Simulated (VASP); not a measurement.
# LiBr (Fm-3m) in VASP: settings compared

The runs below take LiBr through single point, with PBE, RPBE.

Program: VASP 6.6.1. These are calculated values, not measurements. Logs are shortened: lines on timing, memory, paths and dates and some standing lists are left out, and cuts for length are marked.

## 1. Starting point

Symmetry: Fm-3m, No. 225, cubic system. The conventional cell has a = 5.501 Å, b = 5.501 Å, c = 5.501 Å, α = 90.00°, β = 90.00°, γ = 90.00°. Around Br (site symmetry m-3m) lie 6 Li at 2.75 Å. Li (site symmetry m-3m) is surrounded by 6 Br at 2.75 Å.

## 2. Single point, PBE

File run.py:

```python
from ase.calculators.vasp import Vasp
from ase.dft.bandgap import bandgap
from ase.io import read

atoms = read('POSCAR')
calc = Vasp(
    directory='calc',
    xc='pbe',
    pp='PBE',
    setups='recommended',
    pp_version='54',
    prec='Accurate',
    encut=520,
    ediff=1e-07,
    ismear=0,
    sigma=0.02,
    lreal=False,
    lasph=True,
    nelm=100,
    algo='Fast',
    isif=2,
    lwave=False,
    lcharg=False,
    kpts=[8, 8, 8],
    gamma=True,
    nbands=12,
)
atoms.calc = calc

print('energy (eV):', atoms.get_potential_energy())
print('free energy (eV):', atoms.get_potential_energy(force_consistent=True))
print('forces (eV/A):')
print(atoms.get_forces())
print('stress (eV/A^3, Voigt):', atoms.get_stress())
print('Fermi level (eV):', calc.get_fermi_level())
gap, top, bottom = bandgap(calc)
print('band gap (eV):', gap, 'from (spin, k, band)', top, 'to', bottom)
```

File POSCAR:

```
LiBr
1.0
    0.0000000000      2.7506500000      2.7506500000
    2.7506500000      0.0000000000      2.7506500000
    2.7506500000      2.7506500000      0.0000000000
Br Li
1 1
Direct
    0.5000000000      0.5000000000      0.5000000000
    0.0000000000      0.0000000000      0.0000000000
```

Potentials or basis: VASP PAW PBE potentials, release 54 (Br, Li_sv).

Command:

```sh
python run.py
```

The program printed:

```text
energy (eV): -6.64433891
free energy (eV): -6.64433891
forces (eV/A):
[[0. 0. 0.]
 [0. 0. 0.]]
stress (eV/A^3, Voigt): [-0.00062588 -0.00062588 -0.00062588  0.         -0.          0.        ]
Fermi level (eV): 0.53070529
band gap (eV): 4.9483999999999995 from (spin, k, band) (0, np.int64(0), np.int64(4)) to (0, np.int64(0), np.int64(5))
```

OUTCAR:

```text
ENCUT = 520.000000
   EDIFF = 1.00e-07
   GGA = PE
   PREC = Accurate
   ISIF = 2
   ISMEAR = 0
   NELM = 100
   LASPH = .TRUE.
   LREAL = .FALSE.

 ion  position               nearest neighbor table
   1  0.500  0.500  0.500-
   2  0.000  0.000  0.000-

  LATTYP: Found a face centered cubic cell.
 ALAT       =     5.5013000000

  Lattice vectors:

 A1 = (   0.0000000000,   2.7506500000,   2.7506500000)
 A2 = (   2.7506500000,   0.0000000000,   2.7506500000)
 A3 = (   2.7506500000,   2.7506500000,   0.0000000000)

Analysis of symmetry for initial positions (statically):
=====================================================================
 Subroutine PRICEL returns:
 Original cell was already a primitive cell.

 Routine SETGRP: Setting up the symmetry group for a
 face centered cubic supercell.

 Subroutine GETGRP returns: Found 48 space group operations
 (whereof 48 operations were pure point group operations)
 out of a pool of 48 trial point group operations.

The static configuration has the point symmetry O_h .

Analysis of symmetry for dynamics (positions and initial velocities):
=====================================================================
 Subroutine PRICEL returns:
 Original cell was already a primitive cell.

 Routine SETGRP: Setting up the symmetry group for a
 face centered cubic supercell.

 Subroutine GETGRP returns: Found 48 space group operations
 (whereof 48 operations were pure point group operations)
 out of a pool of 48 trial point group operations.

The dynamic configuration has the point symmetry O_h .

[... 139 lines left out ...]
 NGX is ok and might be reduce to    30
   NGX = 15   NGY = 15   NGZ = 15

 number of electron      10.0000002 magnetization

 Free energy of the ion-electron system (eV)
  ---------------------------------------------------
  ext. energy  EPLUGINS =         0.00000000
  ---------------------------------------------------
  free energy    TOTEN  =        -6.64433891 eV

  energy without entropy =       -6.64433891  energy(sigma->0) =       -6.64433891

 E-fermi :   0.5307     XC(G=0):  -8.4255

 val. band max:        0.3113043098   @ k =   0.0000   0.0000   0.0000
 cond. band min:       5.2597349736   @ k =   0.0000   0.0000   0.0000
 fundamental gap:      4.9484306639
 Fermi energy:         0.5307052863

 k-point     1 :       0.0000    0.0000    0.0000
  band No.  band energies     occupation
      1     -44.0947      2.00000
      2     -13.1195      2.00000
      3       0.3113      2.00000
      4       0.3113      2.00000
      5       0.3113      2.00000
      6       5.2597      0.00000
      7      10.8116      0.00000
      8      10.8116      0.00000
      9      10.8116      0.00000
     10      12.5504      0.00000
     11      12.5504      0.00000
     12      12.5504      0.00000
[... 406 lines left out ...]
 k-point    29 :      -0.2500    0.5000    0.2500
  band No.  band energies     occupation
      1     -44.0933      2.00000
      2     -12.4633      2.00000
      3      -1.8260      2.00000
      4      -1.8260      2.00000
      5      -0.8252      2.00000
      6       8.3347      0.00000
      7       8.8783      0.00000
      8       9.7595      0.00000
      9       9.7595      0.00000
     10      14.2945      0.00000
     11      14.2945      0.00000
     12      17.6583      0.00000

------------------------ aborting loop because EDIFF is reached ----------------------------------------

  FORCE on cell =-STRESS in cart. coord.  units (eV):
  Direction    XX          YY          ZZ          XY          YZ          ZX
  --------------------------------------------------------------------------------------
  -------------------------------------------------------------------------------------
  Total        0.0260511      0.0260511      0.0260511      0.0000000     -0.0000000      0.0000000
  in kB        1.0027676      1.0027676      1.0027676      0.0000000     -0.0000000      0.0000000
  external PRESSURE =       1.0027676 kB  Pullay stress =       0.0000000 kB

 VOLUME and BASIS-vectors are now :
 -----------------------------------------------------------------------------
  energy-cutoff  :      520.00
  volume of cell :       41.62
      direct lattice vectors                 reciprocal lattice vectors
     0.000000000  2.750650000  2.750650000    -0.181775217  0.181775217  0.181775217
     2.750650000  0.000000000  2.750650000     0.181775217 -0.181775217  0.181775217
     2.750650000  2.750650000  0.000000000     0.181775217  0.181775217 -0.181775217

 POSITION                                       TOTAL-FORCE (eV/Angst)
 -----------------------------------------------------------------------------------
      2.75065      2.75065      2.75065         0.000000      0.000000      0.000000
      0.00000      0.00000      0.00000         0.000000      0.000000      0.000000
 -----------------------------------------------------------------------------------
    total drift:                               -0.000000     -0.000000      0.000000

  FREE ENERGIE OF THE ION-ELECTRON SYSTEM (eV)
  ---------------------------------------------------
  free  energy   TOTEN  =        -6.6443389106 eV

  energy  without entropy=       -6.6443389106  energy(sigma->0) =       -6.64433891
```

INCAR:

```text
ENCUT = 520.000000
SIGMA = 0.020000
EDIFF = 1.00e-07
ALGO = Fast
GGA = PE
PREC = Accurate
ISIF = 2
ISMEAR = 0
NBANDS = 12
NELM = 100
LASPH = .TRUE.
LCHARG = .FALSE.
LWAVE = .FALSE.
LREAL = .FALSE.
```

Run time: 34 s. Hardware: 1 thread of Intel Xeon Platinum 8488C (Sapphire Rapids), shared host; peak memory 0.16 GiB.

What came out:

| Item | Value |
| --- | --- |
| Free energy | -6.6443 eV |
| Band gap on the k mesh | 4.95 eV, direct |

Levels at points of the mesh, in eV from the valence-band top:
```
           k point  band 2  band 3  band 4  band 5  band 6  band 7  band 8  band 9
(0.00, 0.00, 0.00)  -13.43    0.00    0.00    0.00    4.95   10.50   10.50   10.50
(0.50, 0.00, 0.00)  -12.96   -2.87   -0.26   -0.26    5.62    8.10    8.10   11.76
(0.50, 0.50, 0.00)  -12.77   -2.88   -1.14   -1.14    6.26    7.11   11.62   12.43
```

Caveat: the cutoff is under 1.25 times the usual one of these potentials, so pressure, stress and relaxed cells hold a basis-set (Pulay) error.

## 3. Single point, PBE

File INCAR:

```
SYSTEM = LiBr
PREC     = Accurate       ! precision mode
ENCUT    = 450            ! plane-wave cutoff, eV
EDIFF    = 1E-6           ! SCF threshold, eV
ISMEAR   = 0              ! smearing method
SIGMA    = 0.02           ! smearing width, eV
LREAL    = .FALSE.        ! projectors in reciprocal space
LASPH    = .TRUE.         ! aspherical terms in the spheres
NELM     = 100            ! most SCF steps
ALGO     = Fast           ! electronic algorithm
ISIF     = 2              ! what is computed and relaxed
LWAVE    = .FALSE.        ! write WAVECAR
LCHARG   = .FALSE.        ! write CHGCAR
GGA      = PE             ! functional
NBANDS   = 11             ! bands
```

File KPOINTS:

```
Automatic mesh
0
G
  4 4 4
  0 0 0
```

POSCAR is that of step 2.

Potentials or basis: VASP PAW PBE potentials, release 64 (Br_GW, Li_GW).

Command:

```sh
cat potpaw_PBE.64/Br_GW/POTCAR potpaw_PBE.64/Li_GW/POTCAR > POTCAR
mpirun -np 1 vasp_std > vasp.out
```

It used 7 s of CPU time on 1 thread of AMD EPYC 7R13 Processor (Zen 3), with other jobs on the host, which was overloaded at the time.

It converged, with:

```yaml
Free_energy: -6.6249 eV
Pressure: 0.3 GPa
Band_gap_on_the_k_mesh: 4.91 eV, direct
```

Levels at points of the mesh, in eV from the valence-band top:
| k point | band 2 | band 3 | band 4 | band 5 | band 6 | band 7 |
| --- | --- | --- | --- | --- | --- | --- |
| (0.00, 0.00, 0.00) | 0.00 | 0.00 | 0.00 | 4.91 | 10.49 | 10.49 |
| (0.50, 0.00, 0.00) | -2.88 | -0.26 | -0.26 | 5.61 | 8.10 | 8.10 |
| (0.50, 0.50, 0.00) | -2.88 | -1.14 | -1.14 | 6.23 | 7.11 | 11.61 |

Caveat: the k mesh is coarse (spacing up to 0.49 Å⁻¹), so the values aren't converged. A hybrid or GW would open this gap; PBE tends to underestimate it.

[end of part 1 of 2]
